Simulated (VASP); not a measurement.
Crystal: TiNb.

```xyz
2
Lattice="1.6410 -2.3180 0.0000 1.6410 2.3180 0.0000 0.0000 0.0000 4.6459" Properties=species:S:1:pos:R:3 pbc="T T T"
Nb    0.0000    0.0000    0.0000
Ti    1.6410    0.0000    2.3230
```

The cell comes from a database or a generator and needn't be the stable form of this composition.

* Program: VASP 6.6.1
* Task: single point
* Functional: PBEsol
* Potentials or basis: VASP PAW PBE potentials, release 64 (Nb_sv, Ti_sv)
* Cutoff: 520 eV
* k mesh: 10 × 10 × 6
* Occupations: fermi-dirac, width 0.05 eV
* Spin: no spin polarisation

On this cell: pressure -6.1 GPa; largest force under 0.003 eV/Å; band gap on the k mesh none (metal or under the smearing width).

The same run follows on a disturbed copy (atoms moved at random, drawn with an rms of 0.05 Å):

```
Nb Ti
1.0
     1.64100   -2.31805    0.00000
     1.64100    2.31805    0.00000
     0.00000    0.00000    4.64595
Nb Ti
1 1
Direct
  0.01147 0.99875 0.99635
  0.51640 0.50483 0.49720
```

Problem. What does the disturbed cell give?

Solution. The energy (extrapolated to zero smearing) moves by +0.3 meV/atom; pressure -6.1 GPa; largest force 0.058 eV/Å; band gap on the k mesh none (metal or under the smearing width).

Forces in eV/Å, atoms in the order of the input:
```
Nb   0.057  0.001  0.008
Ti  -0.057 -0.001 -0.008
```

Stress tensor (GPa, compression positive):
```
-6.62  0.00  0.00
 0.00 -5.89  0.00
 0.00  0.00 -5.65
```

Caveats: the PAW data sets were made with another functional, which shifts forces and pressure a little.

Time and hardware: of two timed runs behind this (PBEsol single point; inputs of 2 atoms), the shorter took 30 s of wall time and the longer 75 s, on one MPI rank of Intel Xeon 6975P-C (Granite Rapids). Launch command: `mpirun -np 1 vasp_std > vasp.out`. The hosts were shared, so the times are rough.
